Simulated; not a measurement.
**Convergence test, BaAlSi**

Method: DFT PBE, scalar-relativistic, plane waves, PAW.

```xyz
3
Lattice="4.3076 0.0000 0.0000 -2.1538 3.7305 0.0000 0.0000 0.0000 5.2259" Properties=species:S:1:pos:R:3 pbc="T T T"
Ba    0.0000    0.0000    0.0000
Al    2.1538    1.2435    2.6129
Si    0.0000    2.4870    2.6129
```

| Item | Value |
| --- | --- |
| plane-wave cutoff | 420 eV |
| occupation rule | Gaussian smearing, 0.1 eV |
| spin treatment | unpolarised |

The atoms stay fixed while the k-point mesh is varied. ΔE is the energy extrapolated to zero smearing, less that of the reference run (18×18×14). The cell isn't necessarily relaxed at this level. The meshes are Γ-centred. Spin–orbit coupling is left out. Pressure is positive in compression.

(1) Tried: 3×3×1, 3×3×2, 6×6×4, 9×9×6, 9×9×8, 12×12×8, 12×12×10, 15×15×10, 18×18×12, 18×18×14. From which k-point mesh on does the energy per atom stay within 100, 10 and 1 meV of the reference?

Results:

(1) 3×3×2 for 100 meV, 6×6×4 for 10 meV, 9×9×6 for 1 meV. The reference itself isn't shown to be converged.

| mesh | ΔE (meV/atom) | P (GPa) | irreducible points |
| --- | --- | --- | --- |
| 3×3×1 | 171 | -2.27 | 3 |
| 3×3×2 | 89.7 | -0.65 | 6 |
| 6×6×4 | -1.53 | -0.20 | 21 |
| 9×9×6 | -0.91 | -0.15 | 48 |
| 9×9×8 | -0.95 | -0.15 | 60 |
| 12×12×8 | -0.08 | -0.15 | 95 |
| 12×12×10 | 0.04 | -0.15 | 114 |
| 15×15×10 | 0.19 | -0.15 | 162 |
| 18×18×12 | 0.08 | -0.14 | 259 |
| 18×18×14 | 0.00 | -0.14 | 296 |

Time and hardware: 10 timed runs behind this (PBE single point; inputs of 3 atoms) took 0.48 to 18 s of wall time each (median 5 s), on 2 threads (processor not recorded). The program was a development build.
